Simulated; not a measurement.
input.yaml:

```yaml
crystal:
  lattice:
    - [4.6909893958, 0.0, 0.0]
    - [0.0, 2.8737656415, 0.0]
    - [0.0, 0.0, 4.9357532592]
  atoms:
    - { symbol: Au, position: [0.25, 0.5, 0.3158030049] }
    - { symbol: Au, position: [0.75, 0.5, 0.6841969951] }
    - { symbol: Ti, position: [0.25, 0.0, 0.8079454289] }
    - { symbol: Ti, position: [0.75, 0.0, 0.1920545711] }
basis:
  ecutwfc: 500
  ecutrho_ratio: 4
kpoints:
  mp_grid: { grid: [8, 12, 8] }
hamiltonian:
  xc: r2scan
scf:
  occupations: { method: gaussian, width: 0.05 }
output:
  forces: true
  stress: true
  eigenvalues: true
relax:
  f_tol: 0.001
  max_steps: 40
```

Launched as:
```sh
dft run input.yaml --threads 4 --pin off --max-ram 7168MiB --backend cpu --events-out ev --progress --plain --runs-dir out
```

The chain of runs began from a structure of the Materials Project database, expanded in volume; all values here are this work's own. Such entries can be computed or ordered models and not known phases.

Q: What will the run give?

A: Energy lowered by 0.0 meV/atom, pressure -0.1 GPa, gap on the mesh zero (metallic) (r²SCAN, scalar-relativistic).

Q: About how long does the run take on 4 threads of Arm Neoverse V2 (shared host), and how much memory does it need?

A: About 58 s, with a peak of 0.81 GiB.

Output, machine lines left out:

```
Pseudopotentials: kind: paw
Pseudopotential: Au, paw, valence charge 19, recommended cutoff 500 eV (meta_gga), Au.paw
Pseudopotential: Ti, paw, valence charge 12, recommended cutoff 500 eV (meta_gga), Ti.paw
Crystal: 4 atoms, lattice volume = 66.538 Å³
Basis set: ecut = 500 eV, 1695 PW (Γ), exchange–correlation on 144×96×144 points (64 copies of the dense FFT grid, shifted against one another)
Bands: 38, of which v1, the nominal top of the filled ones, is band 31 counted from 1 (30 counted from 0)
Symmetry: 8 space group operations
Space group: Pmma (ITA 51), of the structure as read, at distance tolerance 4.1e-5 Å
k-points: 175 of 768
Initial density: superposition of atomic densities (neutral atoms: chi_scale 0, normalization atom), corrected by the library's trained network
Initial wavefunctions: pseudopotential atomic-orbital guess
Functional: x = r2scan, c = r2scan; τ floored in thin density (d = 2e-4 eV/Å³)
```

SCF trace (energy estimate counted from the last row; the run made several SCF loops, for ionic steps, more bands or searches for a lower state, numbered loop.iteration):
| iteration | ΔE (eV) | density residual (eV) |
| --- | --- | --- |
| 1.1 | -0.007 | 5.70e-1 |
| 1.2 | 0.010 | 2.06e-2 |
| 1.3 | 2.7e-03 | 9.02e-3 |
| 1.4 | 1.4e-04 | 5.05e-4 |
| 1.5 | 1.3e-05 | 1.02e-4 |
| 1.6 | 6.0e-06 | 3.80e-6 |
| 1.7 | 1.0e-05 | 1.09e-6 |
| 1.8 | 1.0e-05 | 4.97e-8 |
| 2.1 | 7.3e-04 | 3.30e-5 |
| 2.2 | 1.0e-06 | 2.91e-5 |
| 2.3 | 4.0e-06 | 5.04e-6 |
| 2.4 | 1.1e-05 | 3.13e-7 |
| 2.5 | 1.1e-05 | 1.14e-7 |
| … | … | … |
| 4.2 | 0.000 | 1.64e-9 |
| 4.3 | 0.000 | 3.56e-10 |
| 5.1 | 0.000 | 3.56e-10 |
| 5.2 | 0.000 | 8.30e-11 |

```
SCF 5 converged in 2 iterations: F = -31337.342658 eV  dr2 = 8.30e-11
SCF converged after 2 iterations
Free energy (F): -31337.342658 eV
E sigma→0 (E₀):  -31337.339086 eV
Entropy (-TS):   -0.007145 eV (-1.786 meV/atom)
Fermi energy:    18.019540 eV
--- Per-component energies (eV) ---
  E_band       = -823.978136
  E_kinetic    = 1753.203780
  E_local      = -5252.868670  (includes V_loc(G=0)·N_el)
  E_nonlocal   = 158.535883
  E_hartree    = 2222.386391
  E_xc         = -625.360298
  E_vxc        = -885.579557  (∫ρ·V_xc dr)
  E_paw        = -21570.700723  (= ΣΔE_a)
  E_vpaw       = -1103.513677  (= ΣTr[D̂ρ^β])
  E_aug_tail   = 0.001675  (compensation charges beyond the density's cutoff)
  E_vtau       = 61.469635  (kinetic-family band-sum trace: ∫τ·v_τ [+ j·A + Jᵃ·Aᵃ] dr)
  E_ewald      = -8021.673990
  E_core_change = -0.859562  (= ΣΔE_core)
  E_smearing   = -0.007145  (= −TS)
--- Forces (eV/Å), atoms counted from 1 ---
  atom   1  Au     0.00000000     0.00000000     0.00006396
  atom   2  Au     0.00000000     0.00000000    -0.00006396
  atom   3  Ti     0.00000000     0.00000000     0.00008020
  atom   4  Ti     0.00000000     0.00000000    -0.00008020
--- Stress (GPa, compression-positive) ---
       -0.047875       0.000000       0.000000
        0.000000      -0.046454       0.000000
        0.000000       0.000000      -0.078180
  P = ⅓ Tr σ = -0.0575 GPa (-0.575 kbar)
--- Band table (eV; the first three rows and the last of 175) ---
  k-point 0: bands = ["-90.6475", "-90.6446", "-41.6847", "-41.6603", "-41.4934", "-41.4753", "-41.4409", "-41.4389", "-41.3603", "-41.3531", "-17.0104", "-16.9930", "-16.9142", "-16.8423", "-16.5124", "-16.4905", "8.5931", "10.7593", "11.0110", "11.2367", "11.3387", "13.0060", "13.2012", "13.3321", "13.7414", "13.7558", "13.8960", "14.7088", "16.5075", "17.2003", "17.6089", "17.8051", "18.1856", "19.6973", "20.3028", "20.3181", "20.5147", "20.6531"]
  k-point 1: bands = ["-90.6474", "-90.6446", "-41.6906", "-41.6608", "-41.4932", "-41.4735", "-41.4390", "-41.4361", "-41.3603", "-41.3531", "-17.0098", "-16.9922", "-16.9170", "-16.8431", "-16.5124", "-16.4907", "8.7054", "10.7648", "11.0467", "11.2786", "11.3936", "12.9764", "13.2136", "13.3660", "13.6266", "13.7697", "13.8826", "14.4431", "16.5033", "17.2017", "17.5711", "17.7767", "18.1503", "19.9242", "20.1870", "20.2287", "20.3027", "20.4209"]
  k-point 2: bands = ["-90.6474", "-90.6446", "-41.7023", "-41.6641", "-41.4929", "-41.4683", "-41.4393", "-41.4257", "-41.3602", "-41.3532", "-17.0081", "-16.9903", "-16.9241", "-16.8452", "-16.5125", "-16.4910", "9.0203", "10.7468", "11.1406", "11.4044", "11.5482", "12.8507", "13.2459", "13.3358", "13.4534", "13.8002", "13.8480", "13.8639", "16.4990", "17.2203", "17.4837", "17.6978", "18.0650", "19.4460", "20.0462", "20.2078", "20.2696", "20.5231"]
  k-point 174: bands = ["-90.6413", "-90.6413", "-41.6227", "-41.6227", "-41.4879", "-41.4879", "-41.4759", "-41.4759", "-41.4271", "-41.4271", "-16.9698", "-16.9698", "-16.9027", "-16.9027", "-16.8225", "-16.8225", "10.9106", "10.9106", "11.4482", "11.4482", "12.1096", "12.1096", "12.4248", "12.4248", "14.2562", "14.2562", "16.7991", "16.7991", "17.9542", "17.9542", "18.0246", "18.0246", "18.8940", "18.8940", "20.0745", "20.0745", "20.2062", "20.2062"]
--- Relaxed structure (4 steps of the walk, 3 accepted, 0 SCFs on fresh bases) ---
  F+E_penalty+E_count = -31337.34265837 eV   max|allowed force component| = 8.715e-5 eV/Å
  atoms:
    - { symbol: Au, position: [0.25000, 0.50000, 0.31560] }
    - { symbol: Au, position: [0.75, 0.50000, 0.68440] }
    - { symbol: Ti, position: [0.25000, 0.0, 0.80797] }
    - { symbol: Ti, position: [0.75, 0.0, 0.19203] }
```

These numbers lack spin–orbit coupling.
